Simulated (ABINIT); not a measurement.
Runs of ABINIT 10.8.3 (patched build) on BiO. It takes space group R3m (No. 160, trigonal). Conventional cell: a = 4.000 Å, b = 4.000 Å, c = 9.367 Å, α = 90.00°, β = 90.00°, γ = 120.00°. Around Bi (site symmetry 3m) lie 4 O at 2.41 to 2.44 Å. Around O (site symmetry 3m) lie 4 Bi at 2.41 to 2.44 Å. The cell comes from a database or a generator and needn't be the stable form of this composition.

| task | level | cutoff (eV) | fine-grid cutoff | gap on the mesh (eV) | pressure (GPa) | largest force (eV/Å) |
| --- | --- | --- | --- | --- | --- | --- |
| single point | PBE | 626 | 1224.51 eV | none | 0.1 | 0.01 |
| single point | r2SCAN | 762 | 1360.57 eV | none | - | 0.02 |
| single point | RPBE | 762 | 1360.57 eV | none | 1.8 | - |
| single point | revPBE | 762 | 1360.57 eV | none | 1.3 | - |
| single point | WC | 762 | 1360.57 eV | none | -3.4 | 0.03 |
| single point | PBE | 762 | 1360.57 eV | none | (a) | 0.01 |
| single point | LDA | 762 | 1360.57 eV | none | -5.4 | 0.04 |
| single point | BLYP | 762 | 1360.57 eV | none | 3.5 | 0.01 |
| single point | AM05 | 762 | 1360.57 eV | none | (b) | 0.03 |
| single point | SCAN | 762 | 1360.57 eV | none | - | 0.01 |
| single point | PW91 | 762 | 1360.57 eV | none | -0.5 | 0.01 |

Alike in all rows: potentials or basis JTH PAW PBE v2.0; no spin polarisation; cell as given; k mesh 8 × 8 × 8; smearing fermi-dirac 0.05 eV.

Q: Fill in the values left out.

A: (a) -0.2; (b) -2.9.

Caveats: spin-orbit coupling is left out, which moves the levels of the heavy elements; an odd number of electrons without spin polarisation forces a metal; a magnetic or distorted state may lie lower; the PAW data sets were made with another functional, which shifts forces and pressure a little (some runs).

A k mesh can miss the band edges, and the runs leave out spin-orbit coupling on Bi.

A gap of «none» marks a metal or a gap under the smearing width.

Not every run made on this cell is shown here.

Time and hardware: 11 timed runs behind this (inputs of 2 atoms) took 74 s to 6.7 min of wall time each (median 1.8 min), on one thread of AMD EPYC 7R43 (Zen 3) or Arm Neoverse V1. Of these: PBE single point (2 runs), 74 s to 1.9 min each; RPBE single point, 1.7 min; PW91 single point, 1.8 min; BLYP single point, 1.8 min; AM05 single point, 2 min; SCAN single point, 6.7 min. Launch command: `abinit run.abi > log 2>&1`. Each time covers all that its run computed. The hosts were shared with other jobs.
